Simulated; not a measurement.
InCuSnS4 — 65Cu NMR of the central transition

Cell: a Materials Project structure (computed, not necessarily an observed phase), atoms as given.

Space group Imma (No. 74); a = 7.4952, b = 7.4966, c = 10.5610 Å.

| site | Wyckoff | site symmetry | x | y | z |
| --- | --- | --- | --- | --- | --- |
| In | 4b | 2/m.. | 0.5000 | 0.0000 | 0.0000 |
| Cu | 4e | mm2 | 0.5000 | 0.7500 | 0.3784 |
| Sn | 4c | .2/m. | 0.7500 | 0.2500 | 0.2500 |
| S7 | 8h | m.. | 0.0000 | 0.0046 | 0.2484 |
| S9 | 8i | .m. | 0.2461 | 0.2500 | 0.4940 |

One atom of each set is listed; the run and its k-mesh use a cell of 14 atoms with edges of 7.48, 7.48, 7.48 Å.

Level of theory: DFT, PBE, plane waves and PAW, scalar-relativistic, 420 eV cutoff, Γ-centred 5×5×5 k-points, Fermi–Dirac smearing 0.02 eV.

65Cu has I = 3/2 and Q = -204.0 mb (Pyykkö 2018); at 28.2 T its Larmor frequency is ν₀ = 341.3 MHz. Only the quadrupole interaction is simulated: positions count from each site's isotropic chemical shift, and J coupling is left out, as are shift anisotropy and dipolar coupling, which fast spinning averages.

(1) Simulate the second-order pattern (fast magic-angle spinning, Gaussian broadening 0.2 kHz) of site Cu (4 S at 2.33 Å).

## Answers

(1) The calculation gives C_Q = -6.48 MHz and η = 0.78, so ν_Q = 3.24 MHz and the centre of gravity lies at -10.8 ppm (-3.70 kHz).

```tsv
offset (kHz)	height
-8.951	0
-8.708	0
-8.466	4
-8.224	8
-7.982	8
-7.740	11
-7.498	18
-7.255	19
-7.013	20
-6.771	21
-6.529	22
-6.287	23
-6.045	24
-5.803	25
-5.560	27
-5.318	29
-5.076	31
-4.834	38
-4.592	77
-4.350	100
-4.108	80
-3.865	75
-3.623	84
-3.381	83
-3.139	64
-2.897	55
-2.655	49
-2.412	45
-2.170	42
-1.928	39
-1.686	37
-1.444	35
-1.202	33
-0.960	32
-0.717	30
-0.475	29
-0.233	27
0.009	8
0.251	0
0.493	0
```

With a gap of 0.4 eV on this mesh, the gradients can still move by some per cent as the k-mesh gets denser.

The run took 76 s of wall time (76 s of CPU time) and 1 GiB at its peak, on 1 thread of AMD EPYC 7R13 Processor (Zen 3) (x86_64; 4 cores open to the job, memory cap 2.5 GiB, no GPU), a shared host with a load of 1.1 a core.
